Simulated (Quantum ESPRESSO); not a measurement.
A run of Quantum ESPRESSO 7.5 is set up as follows.

Contents of pw.in:

```
&CONTROL
  calculation = 'scf'
  prefix = 'pwscf'
  outdir = './tmp'
  pseudo_dir = './pseudo'
  tprnfor = .true.
  tstress = .true.
  disk_io = 'nowf'
/
&SYSTEM
  ibrav = 0
  nat = 5
  ntyp = 3
  ecutwfc = 55
  ecutrho = 440
  nbnd = 31
  occupations = 'smearing'
  smearing = 'fd'
  degauss = 0.00367493
/
&ELECTRONS
  conv_thr = 1d-09
  electron_maxstep = 120
  mixing_beta = 0.5
/
ATOMIC_SPECIES
Pb   207.2000 Pb.pbe-dn-kjpaw_psl.0.2.2.UPF
Ti    47.8670 ti_pbe_v1.4.uspp.F.UPF
O     15.9990 O.pbe-n-kjpaw_psl.0.1.UPF
CELL_PARAMETERS angstrom
   3.9690490000    0.0000000000    0.0000000000
   0.0000000000    3.9690490000    0.0000000000
   0.0000000000    0.0000000000    3.9690490000
ATOMIC_POSITIONS crystal
Pb     0.0074800000   -0.0065810000   -0.0047500000
Ti     0.5039480000    0.5038500000    0.5146700000
O     -0.0042300000    0.5059310000    0.5039540000
O      0.5025880000    0.4952370000   -0.0101970000
O      0.5044000000   -0.0017630000    0.5054220000
K_POINTS automatic
7 7 7 0 0 0
```

Potentials or basis: SSSP 1.3 efficiency PBE.

Run with:

```console
$ OMP_NUM_THREADS=1 pw.x -in pw.in > pw.out
```

Problem. Estimate the band gap on the k mesh.

Solution. 1.89 eV, indirect (least direct gap 1.91 eV).

Problem. Estimate the largest force.

Solution. 0.421 eV/Å.

Problem. Predict the pressure.

Solution. 0.4 GPa.

Forces in eV/Å, atoms in the order of the input:
```
Pb  -0.035  0.055  0.092
Ti   0.110 -0.047 -0.028
O    0.244 -0.081 -0.219
O   -0.147  0.051  0.391
O   -0.172  0.022 -0.236
```

Caveat: spin-orbit coupling is left out, which as a rule narrows the gap of such compounds by several tenths of an eV; an odd mesh through Γ misses points on the zone boundary, where band edges often lie.

Run time: the PBE single point behind this (5 atoms in its input) took 5.9 min (wall time) on one thread of Arm Neoverse V1. The host was shared with other jobs.
